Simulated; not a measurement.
Write the native input for the program that does the following.

```
Task                : band structure
Functional          : LDA
Potentials or basis : all-electron LAPW, scalar-relativistic
Cutoff              : 251 eV (chosen from the basis error)
Basis error allowed : 0.002 eV/atom
k mesh              : 7 × 7 × 7
Occupations         : fermi-dirac, width 0.05 eV
Spin                : no spin polarisation
```

The system is SiS2.

```
S Si
1.0
    -2.77961    2.77961    4.33698
     2.77961   -2.77961    4.33698
     2.77961    2.77961   -4.33698
S Si
4 2
Direct
  0.65799 0.62500 0.53299
  0.37500 0.90799 0.03299
  0.87500 0.34201 0.96701
  0.09201 0.12500 0.46701
  0.00000 0.00000 0.00000
  0.75000 0.25000 0.50000
```

The cell comes from a database or a generator and needn't be the stable form of this composition.

One way to write it, as run:

input.yaml

```yaml
crystal:
  lattice:
    - [-2.7796146958, 2.7796146958, 4.3369798791]
    - [2.7796146958, -2.7796146958, 4.3369798791]
    - [2.7796146958, 2.7796146958, -4.3369798791]
  atoms:
    - { symbol: S, position: [0.65798887, 0.625, 0.53298887] }
    - { symbol: S, position: [0.375, 0.90798887, 0.03298887] }
    - { symbol: S, position: [0.875, 0.34201113, 0.96701113] }
    - { symbol: S, position: [0.09201113, 0.125, 0.46701113] }
    - { symbol: Si, position: [0.0, 0.0, 0.0] }
    - { symbol: Si, position: [0.75, 0.25, 0.5] }
kpoints:
  mp_grid: { grid: [7, 7, 7] }
  band_path:
    path:
      - [0.0, 0.0, 0.0]
      - [0.0, 0.0, 0.5]
      - [-0.2053829502, 0.2053829502, 0.5]
      - [-0.3526914751, 0.3526914751, 0.3526914751]
      - [0.0, 0.0, 0.0]
      - [0.5, 0.5, -0.5]
      - [0.3526914751, 0.6473085249, -0.3526914751]
      - [0.0, 0.5, 0.0]
    npoints: 8
scf:
  occupations: { method: fermi_dirac, width: 0.05 }
hamiltonian:
  xc: lda
  pseudopotentials: { kind: all_electron, lapw: { basis_error: 0.002 } }
output:
  forces: true
  stress: true
  eigenvalues: true
```

Potentials or basis: all-electron LAPW, scalar-relativistic.

Command:

```sh
$ dft run input.yaml --threads 4 --pin off --max-ram 12288MiB --backend cpu --events-out ev --progress --plain --runs-dir out
```

Results of the run:

```
Pressure                : -1.6 GPa
Largest force           : 0.059 eV/Å
Band gap on the k mesh  : 3.05 eV, indirect (least direct gap 3.16 eV)
Band gap along the path : 3.01 eV, indirect (least direct gap 3.16 eV)
```

Run time: 49 s on 4 threads of Intel(R) Xeon(R) Processor @ 2.50GHz (Skylake/Cascade Lake), on a shared host, peak memory 0.63 GiB.
